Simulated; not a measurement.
CdTe: energy along a strain

CdTe, F-43m, a = 6.489 Å. The program: PBEsol, PAW, 420 eV, Γ-centred 8×8×8 mesh on 2 atoms, Gaussian smearing 0.05 eV; no spin polarisation. Cell vectors (Å): 0.000 3.245 3.245; 3.245 0.000 3.245; 3.245 3.245 0.000. The cell is strained by x per cent times the pattern (0 0 0 1 0 0) in the order xx yy zz yz xz xy (engineering shears), with fractional coordinates held. y is the free energy over the start, V0 = 34.160 Å³/atom. Symmetry makes y even in x.

| x (%) | y (meV/atom) |
| --- | --- |
| -4.00 | ? |
| -2.00 | 1.60 |
| 0.00 | 0.00 |
| 0.50 | 0.10 |
| 1.00 | 0.40 |
| 1.50 | 0.90 |
| 2.50 | 2.50 |
| 3.00 | 3.60 |
| 3.50 | 4.90 |

Q: Fit y = c2 x² + c4 x⁴ to the other rows, get the stiffness along the pattern, and predict the missing energy.

A: Least squares on the rows shown. y = 0.4000 x² + 0 x⁴. The clamped-ion stiffness p·C·p = 2 × 4.000 eV × 160.2 / 34.160 Å³ = 38 GPa, which is C44 in these axes. At x = -4.00 the fit asked for gives 6.40 meV/atom. The run gave 6.40 meV/atom, the same to the digits shown.

Cost: 9 runs of about 0.53 core-minutes in all, on AMD EPYC 9R45 (Zen 5) (shared hosts).